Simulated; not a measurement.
TlCrTe2 (P-3m1); total moment held at 4.57 μB.

```
Cr Tl Te
1.0
     4.10983    0.00000    0.00000
    -2.05492    3.55922    0.00000
     0.00000    0.00000    7.94888
Cr Tl Te
1 1 2
Direct
  0.00000 0.00000 0.50000
  0.00000 0.00000 0.00000
  0.66667 0.33333 0.68330
  0.33333 0.66667 0.31670
```

Geometry: a structure from the Materials Project; nothing is relaxed.

Settings: PBE, 8×8×4 k mesh, Fermi–Dirac smearing of 0.1 eV. PAW means the program on its default frozen-core files. Site moments are integrated in spheres about the atoms. Start moments (μB): Cr1 4.57.

The self-consistent cycle went as follows.

| iteration | Harris–Foulkes energy less the last (meV) | density residual (eV) | M (μB) | ∫|m| (μB) |
| --- | --- | --- | --- | --- |
| 1 | 84.011 | 2.9e+00 | 4.5700 | 4.5703 |
| 2 | 147.677 | 7.1e-01 | 4.5700 | 4.5706 |
| 3 | -4.335 | 3.6e-01 | 4.5700 | 4.5704 |
| 4 | -13.280 | 1.3e-01 | 4.5700 | 4.5711 |
| 5 | 0.759 | 6.3e-03 | 4.5700 | 4.5710 |
| 6 | 0.087 | 1.6e-03 | 4.5700 | 4.5710 |
| 7 | 0.032 | 1.0e-04 | 4.5700 | 4.5709 |
| 8 | 0.003 | 2.5e-05 | 4.5700 | 4.5710 |
| 9 | 0.000 | 2.4e-06 | 4.5700 | 4.5710 |
| 10 | 0.000 | 8.3e-07 | 4.5700 | 4.5710 |
| 11 | 0.000 | 1.0e-07 | 4.5700 | 4.5710 |
| 12 | 0.000 | 8.9e-09 | 4.5700 | 4.5710 |

Site moments (μB): Cr1 3.48, Tl2 0.12, Te3 0.12, Te4 0.12. Cell moment 4.57 μB.

The runs typed with the search for lower states off end where their start leads. Spin–orbit coupling is left out although heavy atoms are present. The magnetic state is the one that this cell and start allow. It needn't be the compound's measured order, which may need a larger cell or be absent.

Time and hardware: the run behind this (4 atoms in its input) took 11 s on 2 threads of Arm Neoverse V2, with a peak memory of 0.55 GiB. The command was `dft run input.yaml --threads 2 --pin off --max-ram 6144MiB --backend cpu --events-out ev --progress --plain --runs-dir out`. The host was shared, so the time is rough. The program was a development build.
